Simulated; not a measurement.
# CaBr2 with Ba replacing Ca: gradients before and after relaxing the atoms

Start: a supercell of CaBr2 (space group Pnnm) built from a computed structure from the Materials Project (it need not be an observed phase), with all atoms left at the host's positions.

Space group C2/m (No. 12); a = 19.1807, b = 8.7315, c = 13.3099 Å, β = 133.94°.

```
site  Wyckoff  site symmetry       x       y       z
  Ba       2a            2/m  0.0000  0.0000  0.0000
 Ca2       2b            2/m  0.0000  0.5000  0.0000
 Ca3       2d            2/m  0.5000  0.0000  0.5000
 Ca4       2c            2/m  0.0000  0.0000  0.5000
 Ca5       4e             -1  0.2500  0.7500  0.0000
 Ca7       4f             -1  0.7500  0.7500  0.5000
 Br9       4i              m  0.1637  0.0000  0.0260
Br10       4i              m  0.1637  0.5000  0.0260
Br11       4i              m  0.6637  0.0000  0.5260
Br12       4i              m  0.1637  0.0000  0.5260
Br17       8j              1  0.0863  0.7500  0.6985
Br19       8j              1  0.5863  0.7500  0.1985
```

One atom of each set is listed; the run and its k-mesh use a cell of 24 atoms with edges of 10.54, 10.54, 10.54 Å.

Computed with an electronic-structure code: DFT, PBE, plane waves and PAW, scalar-relativistic, 420 eV cutoff, Γ-centred 3×3×3 k-points, Fermi–Dirac smearing 0.01 eV.

The largest force at the start is 1.4 eV/Å. Relaxing the ions at fixed cell moves them by 0.354 Å at most (atom 24, Br) and 0.205 Å rms. End positions:

Ba (0.0000, 0.0000, 0.0000)
Ca2 (0.0000, 0.5000, 0.0000)
Ca3 (0.5000, 0.0000, 0.5000)
Ca4 (0.0000, 0.0000, 0.5000)
Ca5 (0.2500, 0.7500, 0.0000)
Ca7 (0.7500, 0.7500, 0.5000)
Br9 (0.1858, 0.0000, 0.0537)
Br10 (0.1744, 0.5000, 0.0482)
Br11 (0.6778, 0.0000, 0.5533)
Br12 (0.1667, 0.0000, 0.5316)
Br17 (0.0789, 0.7505, 0.6975)
Br19 (0.5766, 0.7728, 0.2085)

| site | moved (Å) | first shell before | first shell after | V_zz before (10²¹ V/m²) | η before |
| --- | --- | --- | --- | --- | --- |
| Ba | 0.000 | 6 Br at 2.90–2.91 Å | 6 Br at 3.11–3.14 Å | -3.24 | 0.37 |
| Ca2 | 0.000 | 6 Br at 2.90–2.91 Å | 6 Br at 2.85–2.94 Å | -0.51 | 0.20 |
| Ca3 | 0.000 | 6 Br at 2.90–2.91 Å | 6 Br at 2.91–2.96 Å | -0.61 | 0.26 |
| Ca4 | 0.000 | 6 Br at 2.90–2.91 Å | 6 Br at 2.90–2.92 Å | -0.61 | 0.28 |
| Ca5 | 0.000 | 6 Br at 2.90–2.91 Å | 6 Br at 2.83–2.94 Å | -0.72 | 0.26 |
| Ca7 | 0.000 | 6 Br at 2.90–2.91 Å | 6 Br at 2.87–2.92 Å | -0.61 | 0.36 |
| Br9 | 0.314 | 2 Ca at 2.90 Å, 1 Ba at 2.91 Å | 2 Ca at 2.83 Å, 1 Ba at 3.11 Å | -8.84 | 0.38 |
| Br10 | 0.213 | 3 Ca at 2.90–2.91 Å | 3 Ca at 2.93–2.94 Å | -12.13 | 0.46 |
| Br11 | 0.262 | 3 Ca at 2.90–2.91 Å | 3 Ca at 2.92–2.96 Å | -12.19 | 0.51 |
| Br19 | 0.354 | 2 Ca at 2.90–2.91 Å, 1 Ba at 2.90 Å | 2 Ca at 2.85–2.87 Å, 1 Ba at 3.14 Å | 11.11 | 0.48 |

Question: How do the gradients change?

Answer: 

| site | V_zz after | η after | change of V_zz |
| --- | --- | --- | --- |
| Ba | 2.96 | 0.48 | – |
| Ca2 | -1.02 | 0.94 | – |
| Ca3 | -0.81 | 0.53 | -0.20 |
| Ca4 | -0.65 | 0.98 | -0.04 |
| Ca5 | -1.42 | 0.60 | -0.70 |
| Ca7 | 0.59 | 0.74 | – |
| Br9 | -9.03 | 0.15 | -0.19 |
| Br10 | -12.15 | 0.36 | -0.02 |
| Br11 | -11.65 | 0.56 | +0.54 |
| Br19 | 10.25 | 0.72 | -0.86 |

The largest change of V_zz along a kept axis is on Br19, from 11.11 to 10.25. In per cent, |V_zz| changes by +7 to +96 on Ca, -8 to +2 on Br (all sites that start above 0.5, bar those whose gradient vanishes or changes sign or whose main axis turns by over 40°). Where |V_zz| stays above 0.1 and the axes keep their order, η moves most on Ca4, from 0.28 to 0.98. On Ca3 V_xx and V_yy change places (or their axes turn by over 50°), so the two values of η hide a larger change. On Ba, Ca7, Ca2 the largest principal value lies along another axis in the second run, so the two V_zz can't be compared directly. The table leaves out 2 of the 12 sites, with |V_zz| up to 12.22; their tensors move by 0.76 at most along any direction. The statements above cover all sites. The host's own positions weren't relaxed first, so part of the change far from the defect can be the host's relaxation.

The defect repeats with the cell of 24 atoms, so it feels its images: sites between two images don't show the values beside a lone defect, and zeros or small values of η there can come from the images' arrangement. Br and Ca carry a gradient in the pure host already, so the values there aren't the defect's effect alone. Without spin–orbit coupling (the program notes it for Ba) the gradients can shift by some per cent, and by up to a factor of two, as the program warns.
Before: The neighbours have not yet relaxed around the defect (largest force 1.4 eV/Å), so a real crystal will differ.
After: The relaxation keeps the site symmetry 2/m of the start, so the impurity can't leave its site; a start off the site could end lower.

Time and hardware: of two timed runs behind this (inputs of 24 atoms), the shorter took 74 s of wall time and the longer 2.9 min, on one thread of Intel Xeon Platinum 8488C (Sapphire Rapids). Launch command: `dft run input.yaml --threads 1 --pin off --max-ram 3072MiB --backend cpu --events-out ev --progress --plain --runs-dir out`. The machines were shared, and the program was a development build.
